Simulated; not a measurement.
Density of states of HBr (Cmc2_1, a = 6.596 Å, b = 5.309 Å, c = 5.196 Å, α = 90.00°, β = 90.00°, γ = 90.00°), in states per eV and primitive cell, averaged over bins of 0.3 eV. Method: DFT PBEsol, scalar-relativistic, plane waves, PAW.

Plane waves to 420 eV, a k mesh through Γ of 6×6×4 on the computed 4-atom cell and Gaussian smearing (0.02 eV); no spin polarisation.

The cell is relaxed at this level. The states (both spins) are summed by tetrahedra on a 9×9×6 mesh at the self-consistent density. Energies are bin centres; the table starts no lower than −8 eV and ends at 6 eV, or lower where the solved bands end.

The gap is 4.78 eV at this level, with the zero inside it.

```
E − E_F (eV) total Br 4p H 1s Br 4s
       -7.00   5.39   3.26  1.79   0.26
       -6.70   3.34   2.08  0.91   0.28
       -6.40   3.59   2.33  0.80   0.39
       -6.10   1.02   0.67  0.20   0.12
       -5.80   0.00   0.00  0.00   0.00
       -5.50   0.00   0.00  0.00   0.00
       -5.20   0.00   0.00  0.00   0.00
       -4.90   0.00   0.00  0.00   0.00
       -4.60   0.00   0.00  0.00   0.00
       -4.30   0.05   0.05  0.00   0.00
       -4.00   0.76   0.75  0.00   0.00
       -3.70   2.36   2.33  0.01   0.01
       -3.40   4.84   4.78  0.03   0.01
       -3.10   7.52   7.44  0.03   0.01
       -2.80   8.42   8.37  0.01   0.01
       -2.50   2.73   2.72  0.00   0.00
       -2.20   0.00   0.00  0.00   0.00
       -1.90   0.00   0.00  0.00   0.00
       -1.60   0.00   0.00  0.00   0.00
       -1.30   0.00   0.00  0.00   0.00
       -1.00   0.00   0.00  0.00   0.00
       -0.70   0.00   0.00  0.00   0.00
       -0.40   0.00   0.00  0.00   0.00
       -0.10   0.00   0.00  0.00   0.00
        0.20   0.00   0.00  0.00   0.00
        0.50   0.00   0.00  0.00   0.00
        0.80   0.00   0.00  0.00   0.00
        1.10   0.00   0.00  0.00   0.00
        1.40   0.00   0.00  0.00   0.00
        1.70   0.00   0.00  0.00   0.00
        2.00   0.00   0.00  0.00   0.00
        2.30   0.00   0.00  0.00   0.00
        2.60   0.05   0.01  0.03   0.01
        2.90   0.56   0.16  0.26   0.04
        3.20   2.82   0.87  1.26   0.16
        3.50   2.48   0.78  1.10   0.13
        3.80   2.00   0.64  0.89   0.11
        4.10   1.96   0.64  0.89   0.11
        4.40   2.64   0.86  1.22   0.17
        4.70   1.10   0.27  0.41   0.06
        5.00   0.63   0.01  0.02   0.00
        5.30   0.86   0.02  0.03   0.00
        5.60   1.46   0.04  0.07   0.00
```

The columns after the total are the Löwdin projections on the occupied valence shells of the potentials. The rest of the total lies in shells that are empty in the free atom, which aren't projected, and between the atoms.

The cell holds molecules, and where no dispersion correction was added their binding is poorly described.

Cost: 1 run of about 1.2 core-minutes, on Arm Neoverse V1 (shared hosts).